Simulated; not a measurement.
# TaMoW (Fmm2): reference runs

How does TaMoW come out in PBEsol? The cell is run as given and disturbed.

Everything below comes from runs of the program. Logs are shortened: lines on timing, memory, paths and dates and some standing lists are left out, and cuts for length are marked.

**1. The crystal as given**

It takes space group Fmm2 (No. 42, orthorhombic). Conventional cell: a = 3.204 Å, b = 4.572 Å, c = 13.494 Å, α = 90.00°, β = 90.00°, γ = 90.00°. Around W (site symmetry mm2) lie 2 Mo at 2.70 Å and 4 W at 2.79 Å and 2 Ta at 2.80 Å. Ta (site symmetry mm2) is surrounded by 2 Mo at 2.78 Å and 4 Ta at 2.79 Å and 2 W at 2.80 Å. Mo (site symmetry mm2) is surrounded by 2 W at 2.70 Å and 2 Ta at 2.78 Å and 4 Mo at 2.79 Å.

The cell comes from a database or a generator and needn't be the stable form of this composition.

**2. Single point, PBEsol**

File input.yaml:

```yaml
crystal:
  lattice:
    - [0.0, 2.28605429, 6.74685179]
    - [1.60194805, 0.0, 6.74685179]
    - [1.60194805, 2.28605429, 0.0]
  atoms:
    - { symbol: W, position: [0.33609378, 0.33609378, 0.66390622] }
    - { symbol: Ta, position: [0.66630794, 0.66630794, 0.33369206] }
    - { symbol: Mo, position: [0.99759927, 0.99759927, 0.00240073] }
kpoints:
  mp_grid: { grid: [10, 10, 10] }
scf:
  occupations: { method: fermi_dirac, width: 0.05 }
hamiltonian:
  xc: pbesol
  pseudopotentials: { kind: all_electron, lapw: { basis_error: 0.001 } }
output:
  forces: true
  stress: true
  eigenvalues: true
  populations: true
```

Potentials or basis: all-electron LAPW, scalar-relativistic.

On the command line:

```bash
$ dft run input.yaml --threads 2 --pin off --max-ram 8192MiB --backend cpu --events-out ev --progress --plain --runs-dir out
```

The log of the run:

```text
Warning: RAYON_NUM_THREADS=2 ignored (pool sized by the plan → 2); use --threads N
W: projections on atomic orbitals take those of the free atom 1s2 2s2 2p6 3s2 3p6 3d10 4s2 4p6 4d10 4f14 5s2 5p6 5d4 6s2, of charge +0.00 (hamiltonian.pseudopotentials.projection_atoms)
Ta: projections on atomic orbitals take those of the free atom 1s2 2s2 2p6 3s2 3p6 3d10 4s2 4p6 4d10 4f14 5s2 5p6 5d3 6s2, of charge +0.00 (hamiltonian.pseudopotentials.projection_atoms)
Mo: projections on atomic orbitals take those of the free atom 1s2 2s2 2p6 3s2 3p6 3d10 4s2 4p6 4d5 5s1, of charge +0.00 (hamiltonian.pseudopotentials.projection_atoms)
LAPW: plane waves up to 8.561 Å⁻¹, error target 1.0e-3 eV per atom; small_component_spin mean_spin; Mo in spheres of 1.309 Å, 30 of its electrons in bands, Dirac shells []; Ta in spheres of 1.396 Å, 43 of its electrons in bands, Dirac shells []; W in spheres of 1.396 Å, 38 of its electrons in bands, Dirac shells [] (how accurate: hamiltonian.pseudopotentials.lapw.basis_error, Limitations)
Engine: dft, aarch64-unknown-linux-gnu
Pseudopotentials: kind: all_electron
Pseudopotential: W, LAPW, valence charge 38, lapw/all_electron/scalar/gaussian/W, Koelling and Harmon's equation, gaussian nucleus
Pseudopotential: Ta, LAPW, valence charge 43, lapw/all_electron/scalar/gaussian/Ta, Koelling and Harmon's equation, gaussian nucleus
Pseudopotential: Mo, LAPW, valence charge 30, lapw/all_electron/scalar/gaussian/Mo, Koelling and Harmon's equation, gaussian nucleus
Functional definition: PBEsol
  exchange = pbesol_x
  correlation = pbesol_c
Crystal: 3 atoms, lattice volume = 49.416 Å³
Basis set: ecut = 279.2447367869308 eV, 537 PW (Γ), FFT grids on a1−a2, a2, a3, exchange–correlation at level 2
Bands: 67, of which v1, the nominal top of the filled ones, is band 56 counted from 1 (55 counted from 0)
Symmetry: 4 space group operations
Space group: Fmm2 (ITA 42), of the structure as read, at distance tolerance 3.7e-5 Å
k-points: 171 of 1000 (time reversal used)
Non-local potential: W, projectors of the file, none
Non-local potential: Ta, projectors of the file, none
Non-local potential: Mo, projectors of the file, none
Initial density: superposition of atomic densities (chi_scale 0.1, normalization cell, long waves kept (reshape's long-wave potential 0.36 eV rms))
Initial wavefunctions: plane waves of lowest kinetic energy (no species holds an atomic orbital)
Functional: x = pbesol(κ = 0.804, μ = 0.12345679012345678), c = pbesol(β = 0.046)
iter 1 solved again at ethr=5.97e-3 eV; its pass at ethr=1.00e-1 eV (dr2=6.63e0 eV) is discarded
SCF iter   1: F=—  HF=-973638.632382 eV  |F-HF|=—  |Δ(HF+E_count)|=         —  Δρ=6.49e-2  dr2=6.63e0  ethr=5.97e-3  ⟨swp⟩=2.0  Hψ=68633  notcnv=0
preconditioner: auto → Kerker (q_TF=auto, 3.122 Å⁻¹)  [metal: Δε(μ)=0.013 eV  Ē_g=26.040 eV  σ=0.050 eV  W_gap=0.06  n_scr=28 (ndim 8)  ℏωp=41.9 eV  f_vac=0.000  D(μ)=1.22/eV (n_scr^D=4)]
SCF iter   2: F=—  HF=-973637.135209 eV  |F-HF|=—  |Δ(HF+E_count)|=    1.50e0  Δρ=2.37e-2  dr2=8.43e-1  ethr=5.97e-3  ⟨swp⟩=2.1  Hψ=32357  notcnv=0
SCF iter   3: F=—  HF=-973636.978247 eV  |F-HF|=—  |Δ(HF+E_count)|=   1.57e-1  Δρ=1.91e-2  dr2=3.26e-1  ethr=7.59e-4  ⟨swp⟩=2.0  Hψ=35897  notcnv=0
SCF iter   4: F=—  HF=-973636.936178 eV  |F-HF|=—  |Δ(HF+E_count)|=         —  Δρ=9.04e-3  dr2=5.33e-2  ethr=2.94e-4  ⟨swp⟩=2.0  Hψ=33655  notcnv=0
the basis was enlarged: its passes take 1.1 MiB over the memory plan, 2 of 2 planned eigensolver slots
SCF iter   5: F=—  HF=-973636.928133 eV  |F-HF|=—  |Δ(HF+E_count)|=   8.05e-3  Δρ=4.70e-3  dr2=1.59e-2  ethr=4.80e-5  ⟨swp⟩=2.0  Hψ=33993  notcnv=0
SCF iter   6: F=—  HF=-973636.928832 eV  |F-HF|=—  |Δ(HF+E_count)|=   6.99e-4  Δρ=1.99e-3  dr2=5.17e-3  ethr=1.44e-5  ⟨swp⟩=2.0  Hψ=33951  notcnv=0
SCF iter   7: F=—  HF=-973636.928553 eV  |F-HF|=—  |Δ(HF+E_count)|=   2.78e-4  Δρ=7.51e-4  dr2=6.05e-4  ethr=4.66e-6  ⟨swp⟩=2.0  Hψ=33993  notcnv=0
SCF iter   8: F=—  HF=-973636.928399 eV  |F-HF|=—  |Δ(HF+E_count)|=   1.54e-4  Δρ=4.29e-4  dr2=7.83e-5  ethr=5.45e-7  ⟨swp⟩=2.0  Hψ=33993  notcnv=0
SCF iter   9: F=—  HF=-973636.928384 eV  |F-HF|=—  |Δ(HF+E_count)|=   1.50e-5  Δρ=2.26e-4  dr2=2.34e-5  ethr=7.05e-8  ⟨swp⟩=2.0  Hψ=33993  notcnv=0
SCF iter  10: F=—  HF=-973636.928385 eV  |F-HF|=—  |Δ(HF+E_count)|=   2.66e-7  Δρ=8.37e-5  dr2=6.59e-6  ethr=2.11e-8  ⟨swp⟩=2.0  Hψ=33993  notcnv=0
SCF iter  11: F=—  HF=-973636.928384 eV  |F-HF|=—  |Δ(HF+E_count)|=   3.25e-7  Δρ=2.87e-5  dr2=1.82e-6  ethr=5.94e-9  ⟨swp⟩=2.0  Hψ=33993  notcnv=0
iter 12 solved again at ethr=1.36e-10 eV; its pass at ethr=1.64e-9 eV (dr2=1.51e-7 eV) is discarded
SCF iter  12: F=—  HF=-973636.928384 eV  |F-HF|=—  |Δ(HF+E_count)|=   1.53e-7  Δρ=1.03e-5  dr2=1.51e-7  ethr=1.36e-10  ⟨swp⟩=2.0  Hψ=57384  notcnv=0
SCF iter  13: F=-973636.928384 eV  HF=-973636.928384 eV  |F-HF|=1.51e-7  |Δ(HF+E_count)|=   2.28e-8  Δρ=5.59e-6  dr2=7.83e-8  ethr=1.36e-10  ⟨swp⟩=2.0  Hψ=33993  notcnv=0
SCF 1 converged in 13 iterations: F = -973636.928384 eV  dr2 = 7.83e-8
SCF converged after 13 iterations
Free energy (F): -973636.928384 eV
Harris-Foulkes:  -973636.928384 eV  (|F-HF|=1.51e-7)
Internal energy: -973636.918565 eV  (E = F + TS)
E sigma→0 (E₀):  -973636.923474 eV
Entropy (-TS):   -0.009819 eV (-3.273 meV/atom)
Fermi energy:    25.443221 eV
--- Per-component energies (eV) ---
  E_band       = -10183.900018
  E_kinetic    = 1079552.710080
  E_xc         = -20512.102525
  E_electrostatic = -2032677.526120  (all electrons and nuclei)
  E_smearing   = -0.009819  (= −TS)
  E_closure    = 0.000000  (closes the sum)
  E_atoms      = -973602.174471  (free atoms, spherical and without spin; not in F)
  Σ components = -973636.928384   (vs F -973636.928384, Δ=0.00e0)
  Basis errors (estimates in eV, not in F): energy 2.4e-4 per atom: plane waves 2.0e-4 (1.0e-4 summed), levels above the bands 1.2e-92, relativity 3.6e-8, radial functions 3.7e-5, core shells 1.4e-6; eigenvalues (radial functions only) 1.5e-6; not estimated: angular momenta, meshes, grids; target (lapw.basis_error) 1.0e-3; muffin-tin radii Mo 1.309 Å, Ta 1.396 Å, W 1.396 Å
--- Forces (eV/Å), atoms counted from 1 ---
  atom   1  W     -0.00000000     0.00000000    -0.03002001
  atom   2  Ta     0.00000000     0.00000000     0.01035386
  atom   3  Mo     0.00000000     0.00000000     0.01973527
  max |Σ_I F_I| component: 6.91e-5 eV/Å
--- Stress (GPa, compression-positive) ---
       -6.377544       0.000000      -0.000000
        0.000000      -5.760496       0.000000
       -0.000000       0.000000      -5.735981
  P = ⅓ Tr σ = -5.9580 GPa (-59.580 kbar)
--- Band table (eV; the first three rows and the last of 171) ---
  k-point 0: bands = ["-368.5604", "-368.5532", "-368.5496", "-349.7662", "-349.7548", "-349.7393", "-207.0576", "-207.0514", "-207.0233", "-207.0167", "-207.0140", "-191.9386", "-191.9340", "-191.9167", "-191.9011", "-191.8924", "-190.3452", "-190.3431", "-190.3240", "-190.3191", "-190.3165", "-48.1516", "-41.6453", "-35.1998", "-12.4904", "-12.0932", "-11.9018", "-9.3987", "-8.9338", "-8.7600", "-8.1498", "-7.7443", "-7.5279", "-2.4137", "-2.4051", "-2.4002", "-2.3934", "-2.3889", "-2.3867", "-2.3433", "6.5697", "6.5765", "6.5821", "6.5975", "6.6004", "6.6098", "6.6628", "17.2328", "20.0314", "20.7408", "22.9303", "23.6244", "24.7377", "24.7490", "24.9054", "25.3173", "25.3551", "27.2897", "27.4482", "27.8912", "28.2385", "28.8909", "29.1801", "29.9227", "30.1480", "38.8731", "39.0637"]
  k-point 1: bands = ["-368.5604", "-368.5532", "-368.5496", "-349.7662", "-349.7548", "-349.7393", "-207.0576", "-207.0514", "-207.0232", "-207.0167", "-207.0140", "-191.9386", "-191.9340", "-191.9167", "-191.9011", "-191.8924", "-190.3452", "-190.3431", "-190.3240", "-190.3191", "-190.3165", "-48.1464", "-41.6376", "-35.1900", "-12.4797", "-12.1423", "-11.9394", "-9.3792", "-8.9844", "-8.7980", "-8.1466", "-7.8078", "-7.5771", "-2.4122", "-2.4050", "-2.4013", "-2.3925", "-2.3898", "-2.3860", "-2.3453", "6.5737", "6.5777", "6.5844", "6.5977", "6.5988", "6.6074", "6.6577", "17.5877", "20.3497", "21.0354", "22.9547", "23.6411", "24.2475", "24.6307", "24.8510", "25.0281", "25.5232", "27.1166", "27.3664", "27.8087", "28.2505", "29.1287", "29.5070", "29.9212", "30.6991", "38.7625", "39.4046"]
  k-point 2: bands = ["-368.5604", "-368.5532", "-368.5496", "-349.7662", "-349.7548", "-349.7393", "-207.0576", "-207.0514", "-207.0232", "-207.0167", "-207.0140", "-191.9386", "-191.9340", "-191.9167", "-191.9011", "-191.8924", "-190.3452", "-190.3431", "-190.3240", "-190.3191", "-190.3165", "-48.1328", "-41.6175", "-35.1643", "-12.4517", "-12.3168", "-11.9866", "-9.3371", "-9.1650", "-8.8421", "-8.1396", "-8.0353", "-7.6313", "-2.4103", "-2.4050", "-2.4027", "-2.3918", "-2.3904", "-2.3836", "-2.3497", "6.5781", "6.5824", "6.5929", "6.5952", "6.5985", "6.6012", "6.6468", "18.5465", "20.9948", "21.6495", "22.9203", "23.4953", "23.7956", "24.0783", "24.5474", "24.7488", "26.3293", "26.9339", "27.2520", "27.7723", "28.3077", "29.3529", "29.8799", "30.3950", "32.1283", "37.8979", "39.3051"]
  k-point 170: bands = ["-368.5604", "-368.5532", "-368.5496", "-349.7662", "-349.7548", "-349.7393", "-207.0576", "-207.0514", "-207.0233", "-207.0167", "-207.0140", "-191.9386", "-191.9340", "-191.9167", "-191.9011", "-191.8924", "-190.3452", "-190.3431", "-190.3240", "-190.3191", "-190.3165", "-48.1516", "-41.6453", "-35.1998", "-12.4978", "-12.0934", "-11.9018", "-9.3539", "-8.9321", "-8.7600", "-8.1903", "-7.7459", "-7.5279", "-2.4137", "-2.4052", "-2.4002", "-2.3934", "-2.3889", "-2.3868", "-2.3434", "6.5697", "6.5765", "6.5821", "6.5975", "6.6003", "6.6098", "6.6628", "17.9917", "18.9800", "20.4809", "22.7210", "24.1637", "24.5584", "24.9808", "25.0921", "25.4434", "26.7626", "26.8233", "27.1394", "27.4253", "27.4532", "28.2369", "28.9729", "30.0069", "32.1928", "37.2500", "37.3789"]
--- Löwdin populations: 3 sites ---
  site symbol       q [e]
     0      W     73.8068
     1     Ta     72.9262
     2     Mo     42.0125
  spilling = 0.001346 (of n_electrons = 189.000000)
```

Run time: 3.1 min. Hardware: 2 threads of Arm Neoverse V2, shared host; peak memory 1.3 GiB.

What came out:

| Quantity | Value |
| --- | --- |
| Free energy | -973636.9284 eV |
| Pressure | -6.0 GPa |
| Largest force | 0.030 eV/Å |
| Band gap on the k mesh | none (metal or under the smearing width) |

Forces on the atoms (eV/Å):
```
W    0.000  0.000 -0.030
Ta   0.000  0.000  0.010
Mo   0.000  0.000  0.020
```

Levels at points of the mesh, in eV from the Fermi level:
| k point | band 52 | band 53 | band 54 | band 55 | band 56 | band 57 | band 58 | band 59 | band 60 | band 61 |
| --- | --- | --- | --- | --- | --- | --- | --- | --- | --- | --- |
| (0.00, 0.00, 0.00) | -1.82 | -0.71 | -0.69 | -0.54 | -0.13 | -0.09 | 1.85 | 2.00 | 2.45 | 2.80 |
| (0.00, 0.00, -0.50) | -2.57 | -2.00 | -0.75 | -0.42 | 1.55 | 1.75 | 2.33 | 2.71 | 3.34 | 3.99 |
| (0.00, -0.50, -0.50) | -1.88 | -1.43 | -1.17 | -0.88 | 0.85 | 1.40 | 4.25 | 5.49 | 5.67 | 5.79 |
| (-0.50, 0.00, -0.50) | -3.63 | -2.73 | 1.39 | 1.79 | 1.83 | 2.44 | 2.55 | 3.22 | 3.76 | 4.25 |
| (-0.50, -0.50, 0.00) | -1.28 | -0.88 | -0.46 | -0.35 | 0.00 | 1.32 | 1.38 | 1.70 | 1.98 | 2.01 |

[end of part 1 of 2]
